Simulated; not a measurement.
# MnZn under changes of volume

One of the cells (13.297 Å³/atom); the others are scaled copies at fixed shape and fractional positions:

```xyz
2
Lattice="2.6415 0.0000 0.0000 -1.3207 2.2876 0.0000 0.0000 0.0000 4.4009" Properties=species:S:1:pos:R:3 pbc="T T T"
Zn    0.0000    1.5251    0.0000
Mn    1.3207    0.7625    2.2005
```

The cell comes from a database or a generator and needn't be the stable form of this composition.

- Program: an electronic-structure code
- Functional: PBE
- Potentials or basis: built-in PAW
- Cutoff: 420 eV (not typed: the program's choice for these potentials)
- k mesh: 11 × 11 × 6
- Occupations: fermi-dirac, width 0.05 eV
- Spin: collinear spin, ferromagnetic start
- Starting moments: [0.0, 4.0] μB

| volume (Å³/atom) | energy over the lowest point (meV/atom) | pressure (GPa) | moment (μB per cell) |
| --- | --- | --- | --- |
| 12.499 | 9.26 | 5.7 | 2.13 |
| 12.765 | 2.12 | 2.6 | 2.18 |
| 13.031 | 0.00 | -0.2 | 2.21 |
| 13.297 | 2.52 | -2.5 | 2.25 |
| 13.563 | 8.55 | -4.1 | 2.37 |
| 13.829 | ? | ? | ? |
| 14.095 | 24.34 | -5.3 | 2.75 |

Task: What does the run at 13.829 Å³/atom give?

Result: Energy over the lowest point 16.23 meV/atom; pressure -4.9 GPa; moment 2.55 μB per cell.

Worked out: A Birch-Murnaghan fit of order 3 (a polynomial in V^(-2/3)) to the other rows has its minimum at 12.99 Å³/atom with B0 = V·E''(V) = 132 GPa (rough, since the energies scatter) at fixed shape and positions, which overstates the stiffness. It gives 15.84 meV/atom at 13.829 Å³/atom, against the run's 16.23, and -dE/dV = -4.9 GPa, against -4.9. A parabola through the other rows of the moment, of slope 0.666 μB per Å³/atom there, gives 2.54 μB, against the run's 2.55.

Energies are extrapolated to zero smearing.

Timing: 7 timed runs behind this (PBE single point; inputs of 2 atoms) took 16 to 38 s of wall time each (median 18 s), on 2 threads of AMD EPYC 7B13 (Zen 3). Launch command: `dft run input.yaml --threads 2 --pin off --max-ram 5120MiB --backend cpu --events-out ev --progress --plain --runs-dir out`. The hosts were shared, and the program was a development build.
